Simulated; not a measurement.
**BaGe: pressure against volume**

BaGe, Cmcm, a = 4.983 Å, b = 11.963 Å, c = 4.238 Å. The structure is a COD entry; whether it is the stable form wasn't checked. The program: PBEsol, PAW, 420 eV, Γ-centred 10×10×10 mesh on 4 atoms, Gaussian smearing 0.10 eV; no spin polarisation. Shape and atoms are relaxed at each volume; pressure is positive in compression.

| V (Å³/atom) | P (GPa) |
| --- | --- |
| 27.792 | ? |
| 28.739 | 3.74 |
| 29.686 | 2.27 |
| 30.634 | 1.04 |
| 31.581 | -0.02 |
| 32.529 | -0.96 |
| 33.476 | -1.68 |

Take V0 = 31.581 Å³/atom, count pressures from its P0 = -0.02 GPa, fit the third-order Birch–Murnaghan form to the other rows, and predict the missing pressure.

With the Eulerian strain f = ½[(V0/V)^(2/3) − 1] and y = (P − P0)/[3f(1 + 2f)^(5/2)], the form is the line y = B0 + 1.5 B0 (B0′ − 4) f. Rows (f, y): 0.03244, 33.0; 0.02106, 32.7; 0.01025, 32.8; -0.00976, 33.7; -0.01905, 32.0. Means f = 0.006988, y = 32.840; Σ(Δf)² = 0.001815, ΣΔfΔy = 0.009440; the slope is their ratio. y = 32.80 + 5.201 f GPa, so B0 = 32.8 GPa and B0′ = 4 + 2 × (5.201)/(3 × 32.80) = 4.11. At V = 27.792, f = 0.04447, y = 33.03 and P = 5.43 GPa. The run gave 5.41 GPa, so the fit is 0.02 GPa too high, within the rms miss on the fitted rows (0.02 GPa).

1 further run of this set didn't finish or converge.

Wall time of the runs with 4 atoms in the input, where recorded: PBEsol fixed-volume relaxation (6 runs), 60 s to 2.2 min each; PBEsol cell relaxation, 2.1 min. They ran on one thread of Arm Neoverse V2 or Intel Xeon 6975P-C (Granite Rapids). Each time covers all that its run computed. The hosts were shared, and the program was a development build.
